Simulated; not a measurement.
An input for Ni

Ni is taken as an experimental structure (space group Fm-3m), 1 atom in the cell. Source: COD entry 9011603; it may be a high-temperature, high-pressure or metastable form.

Method: development build ahead of 0.2.0, DFT, PBE, PAW, plane waves, scalar-relativistic.

```yaml
crystal:
  lattice:
    - [0.0, 1.7495, 1.7495]
    - [1.7495, 0.0, 1.7495]
    - [1.7495, 1.7495, 0.0]
  atoms:
    - { symbol: Ni, position: [0.0, 0.0, 0.0], spin: 2.0 }
magnetization:
  spin_polarized: true
hamiltonian:
  xc: pbe
  pseudopotentials: { kind: paw }
basis:
  ecutwfc: 420
kpoints:
  mp_grid: { grid: [14, 14, 14] }
scf:
  occupations: { method: gaussian, width: 0.05 }
  lower_state_search: "off"
  algorithm: density_mixing
  max_iter: 100
  mixing: { algorithm: anderson, ndim: 8, beta: 3.0 }
output:
  forces: true
  stress: true
```

A small moment in a metal is sensitive to the mesh and the smearing. With one magnetic atom in the cell its copies can only be parallel; orders in a larger cell may lie lower. Only one magnetic start was run, with no search, so the state need not be the lowest.

Launched as:
```sh
dft run input.yaml --threads 2 --pin off --max-ram 5120MiB --backend cpu --events-out ev --progress --plain --runs-dir out
```

Machine: 2 threads of Intel(R) Xeon(R) Platinum 8375C CPU @ 2.90GHz (Ice Lake), with other jobs on the host.

Task: Does the program run this input?

Result: No, it refuses it: invalid value for `scf.mixing.beta`: must be finite and in (0, 1]; got 3

Task: What has to change?

Result: The setting at fault is “Anderson, β 3.0, history 8”: with the default settings (MSR1 mixing, preconditioner none) the same cell converges in 11 iterations, spin-polarised, site moments Ni1 0.63 μB, total 0.59 μB per cell, no gap on the k-mesh. Changes that cure it: β lowered to 0.75 (18 iterations).
